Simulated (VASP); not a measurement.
Write the native input for VASP 6.6.1 that does the following.

```yaml
Task: relaxation of cell and atoms
Functional: PBE
Potentials_or_basis: VASP PAW PBE potentials, release 64 (Se_GW, Li_GW)
Cutoff: 630 eV
k_mesh: 8 × 8 × 8
Occupations: fermi-dirac, width 0.05 eV
Spin: no spin polarisation
Further_INCAR_settings: ALGO = Normal; EDIFF = 1e-07; IBRION = 2; EDIFFG = -0.02; NSW = 40; ISIF = 3
```

The structure of Li2Se lies in POSCAR:

```
Li2Se
1.0
    0.0000000000      3.0025000000      3.0025000000
    3.0025000000      0.0000000000      3.0025000000
    3.0025000000      3.0025000000      0.0000000000
Se Li
1 2
Direct
    0.0000000000      0.0000000000      0.0000000000
    0.7500000000      0.7500000000      0.7500000000
    0.2500000000      0.2500000000      0.2500000000
```

One way to write it, as run:

INCAR

```
SYSTEM = Li2Se
PREC = Accurate
ENCUT = 630
EDIFF = 1E-7
ISMEAR = -1
SIGMA = 0.05
LREAL = .False.
LASPH = .True.
NELM = 60
ALGO = Normal
ISIF = 3
LWAVE = .False.
LCHARG = .False.
GGA = PE
IBRION = 2
NSW = 40
EDIFFG = -0.02
```

KPOINTS

```
Automatic mesh
0
Gamma
  8 8 8
  0 0 0
```

Potentials or basis: VASP PAW PBE potentials, release 64 (Se_GW, Li_GW).

Command:

```console
$ cat potpaw_PBE.64/Se_GW/POTCAR potpaw_PBE.64/Li_GW/POTCAR > POTCAR
$ mpirun -np 1 vasp_std > vasp.out
```

It gave:

| Item | Value |
| --- | --- |
| Pressure after relaxing | 0.1 GPa |
| Band gap on the k mesh | 2.97 eV, indirect (least direct gap 3.37 eV) |

Caveat: the relaxation stopped at its first step, so nothing moved.

Run time: 32 s on 1 thread of Intel(R) Xeon(R) Platinum 8175M CPU @ 2.50GHz (Skylake/Cascade Lake) (shared host), peak memory 0.21 GiB.
